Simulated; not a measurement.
Crystal: Al2O3.

```xyz
10
Lattice="4.4335 -2.8699 0.0000 4.4335 2.8699 0.0000 -2.1886 0.0000 4.6579" Properties=species:S:1:pos:R:3 pbc="T T T"
Al    6.4838    0.5316    1.9514
Al    0.1946   -0.5316    2.7064
Al    5.3895   -0.5316    4.2804
Al    1.2889    0.5316    0.3775
O     1.7649   -0.6086    1.6533
O     3.8863   -2.6251    1.1645
O     6.0078   -0.6086    0.6756
O     4.9135    0.6086    3.0045
O     2.7921    2.6251    3.4934
O     0.6706    0.6086    3.9822
```

The cell comes from a database or a generator and needn't be the stable form of this composition.

Base run:

- Program: an electronic-structure code
- Functional: r2SCAN
- Potentials or basis: built-in PAW
- Cutoff: 500 eV (not typed: the program's choice for these potentials)
- k mesh: 6 × 6 × 6
- Occupations: fermi-dirac, width 0.05 eV
- Spin: no spin polarisation

Its results: band gap on the k mesh 5.25 eV, direct; pressure -4.6 GPa; largest force 0.225 eV/Å.

The run is repeated on the same cell with these changes: functional from r2SCAN to PBE; cutoff from 500 eV (not typed: the program's choice for these potentials) to 250 eV. What comes out?

Band gap on the k mesh 4.41 eV, indirect (least direct gap 4.44 eV); pressure 3.9 GPa; largest force 0.455 eV/Å.

r2SCAN gives the wider gap, since meta-GGAs in the generalised Kohn-Sham scheme recover part of the derivative discontinuity.

Caveats: the PAW data sets come from PBE, with cores solved anew for the run's functional, which leaves a small shift of forces and pressure (some runs); the pressure holds a Pulay correction of +69.0 GPa for the finite cutoff (some runs); the cutoff lies under the one recommended for these potentials (some runs).

Wall time of the runs with 10 atoms in the input: PBE single point, 2.4 s; r2SCAN band structure, 26 s. They ran on 4 threads of Arm Neoverse V1. Launch command: `dft run input.yaml --threads 4 --pin off --max-ram 11264MiB --backend cpu --events-out ev --progress --plain --runs-dir out`. The times give a sense of scale, and aren't a controlled comparison. The hosts were shared, and the program was a development build.
